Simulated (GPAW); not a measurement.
Fe3Ge:

```xyz
4
Lattice="0.0000 2.8756 2.8756 2.8756 0.0000 2.8756 2.8756 2.8756 0.0000" Properties=species:S:1:pos:R:3 pbc="T T T"
Ge    0.0000    0.0000    0.0000
Fe    4.3134    4.3134    4.3134
Fe    1.4378    1.4378    1.4378
Fe    2.8756    2.8756    2.8756
```

The cell comes from a database or a generator and needn't be the stable form of this composition.

| Property | Result |
| --- | --- |
| Program | GPAW 26.7.0 |
| Task | relaxation of cell and atoms |
| Functional | PBEsol |
| Dispersion | D3 |
| Potentials or basis | PAW data sets generated in the run's folder for this functional |
| Cutoff | 600 eV |
| Basis | pw |
| k mesh | 7 × 7 × 7 |
| Occupations | fermi-dirac, width 0.05 eV |
| Spin | collinear spin, ferromagnetic start |
| Starting moments | [0.0, 3.0, 3.0, 3.0] μB |

At the start: pressure -13.2 GPa; volume 11.89 Å³/atom.

Problem. Where does the relaxation end?

Solution. Over 5 steps the energy falls by 41.2 meV/atom and the volume is 11.06 Å³/atom (-7.0 %); space group Fm-3m (No. 225, to 0.05 Å); moment 5.06 μB per cell.

The path:
| step | energy change (eV) | largest force (eV/Å) | pressure (GPa) | volume (Å³) |
| --- | --- | --- | --- | --- |
| 1 | 0.0000 | 0.0000 | -13.25 | 47.56 |
| 2 | -0.0429 | 0.0000 | -12.40 | 47.06 |
| 3 | 0.0133 | 0.0000 | 19.33 | 41.23 |
| 4 | -0.1639 | 0.0000 | -1.53 | 44.50 |
| 5 | -0.1649 | 0.0000 | -0.11 | 44.24 |

Final structure:
```
CELL_PARAMETERS angstrom
0.00000 2.80703 2.80703
2.80703 0.00000 2.80703
2.80703 2.80703 0.00000
ATOMIC_POSITIONS crystal
Ge 0.00000 0.00000 0.00000
Fe 0.75000 0.75000 0.75000
Fe 0.25000 0.25000 0.25000
Fe 0.50000 0.50000 0.50000
```

Caveat: each step starts from the last one's moments, so a moment once lost doesn't come back; the real-space grid changes only in steps as the cell moves; pairwise dispersion overbinds metals, which lowers pressure and volume.

Run time: the PBEsol+D3 cell relaxation behind this (4 atoms in its input) took 5.4 min of wall time on one thread of Intel Xeon Platinum 8259CL (Skylake/Cascade Lake). The host was shared, so the time is rough.
